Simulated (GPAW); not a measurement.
Wanted: an ASE script for a GPAW 26.7.0 run.

| Property | Result |
| --- | --- |
| Task | relaxation of cell and atoms |
| Functional | RPBE |
| Potentials or basis | the program's PAW data sets (release 1.2.1) made for this functional |
| Cutoff | 600 eV |
| Basis | pw |
| k mesh | 12 × 12 × 11 |
| Occupations | fermi-dirac, width 0.05 eV |
| Spin | no spin polarisation |
| Maxiter | 150 |
| Optimizer | BFGS |
| Fmax | 0.02 eV/Å |
| Max steps | 60 |
| Convergence | density=1e-05 forces=0.0001 |

The structure of Si lies in POSCAR:

```
Si
1.0
    2.6205428149      0.0000000000      0.0000000000
   -1.3102714075      2.2694566494      0.0000000000
    0.0000000000      0.0000000000      2.4663543900
Si
1
Direct
    0.0000000000      0.0000000000      0.0000000000
```

This isn't the form of Si at room conditions, which is diamond.

These files were run (other wordings do the same):

run.py

```python
from ase.filters import FrechetCellFilter
from ase.io import read, write
from ase.optimize import BFGS
from gpaw import GPAW, PW

atoms = read('POSCAR')

calc = GPAW(mode=PW(600),
            xc='RPBE',
            kpts={'size': (12, 12, 11), 'gamma': True},
            occupations={'name': 'fermi-dirac', 'width': 0.05},
            nbands=8,
            convergence={'density': 1e-05, 'forces': 0.0001},
            maxiter=150,
            txt='gpaw.txt')
atoms.calc = calc
opt = BFGS(FrechetCellFilter(atoms), trajectory='relax.traj', logfile='-')
done = opt.run(fmax=0.02, steps=60)
calc.write('gs.gpw')
write('result.traj', atoms)
print('Converged:', done)
print('Cell:', atoms.cell.cellpar().round(4))
print('Volume:', round(atoms.get_volume(), 4))
print(atoms.get_scaled_positions().round(5))
```

Potentials or basis: the program's PAW data sets (release 1.2.1) made for this functional, pw.

The run is started by

```bash
$ OMP_NUM_THREADS=1 python run.py
```

Results of the run:

The relaxed volume is 15.30 Å³/atom and the relaxed cell is a = 2.648 Å, b = 2.648 Å, c = 2.520 Å, α = 90.00°, β = 90.00°, γ = 120.00°. The space group after relaxing (to 0.05 Å) is P6/mmm (No. 191), the energy gained by relaxing is 11.6 meV/atom and the ionic steps are 4. The pressure after relaxing is 0.0 GPa. The band gap on the k mesh is none (metal or under the smearing width).

Caveat: the real-space grid changes only in steps as the cell moves.

Run time: 22 s on 1 thread of Arm Neoverse V2, with other jobs on the host, peak memory 0.16 GiB.
